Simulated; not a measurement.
# YIn3: strain energy, fitted

YIn3, Pm-3m, a = 4.565 Å. The structure is a COD entry; whether it is the stable form wasn't checked. The program: PBEsol, PAW, 420 eV, Γ-centred 12×12×12 mesh on 4 atoms, Gaussian smearing 0.10 eV; no spin polarisation. Series: shear of c along a, cell held, atoms fixed by symmetry; x is the strain in per cent (engineering shear). y is the free energy over the unstrained cell, V0 = 23.781 Å³/atom. Symmetry makes y even in x.

| x (%) | y (meV/atom) |
| --- | --- |
| 0.0 | 0.00 |
| 1.5 | 0.59 |
| 3.0 | 2.32 |
| 4.5 | 5.13 |
| 6.0 | 9.00 |
| 9.0 | ? |

Fit y = c2 x² + c4 x⁴ to the other rows, turn c2 into a modulus, and predict the missing energy.

Least squares on the rows shown. y = 0.25885 x² − 0.00024762 x⁴. In eV per unit strain² c2 is 2.589; this is the shear stiffness (E = ½ C V0 γ²): 2 × 2.589 × 160.2 / (23.781) = 35 GPa. At x = 9.0 the fit asked for gives 19.34 meV/atom. The run gave 19.76 meV/atom, so the fit is 0.42 meV/atom too low, 2.1 % of the span of the series, against an rms of 0.009 meV/atom on the fitted rows. The row lies outside the fitted range. With a term in x⁶ added, a fit to the same known rows predicts 21.07 meV/atom, which misses by about as much or more on the other side: the known rows don't fix the higher terms.

Cost: 6 runs of about 5.8 core-minutes in all, on Intel Xeon Platinum 8259CL (Skylake/Cascade Lake) (shared hosts).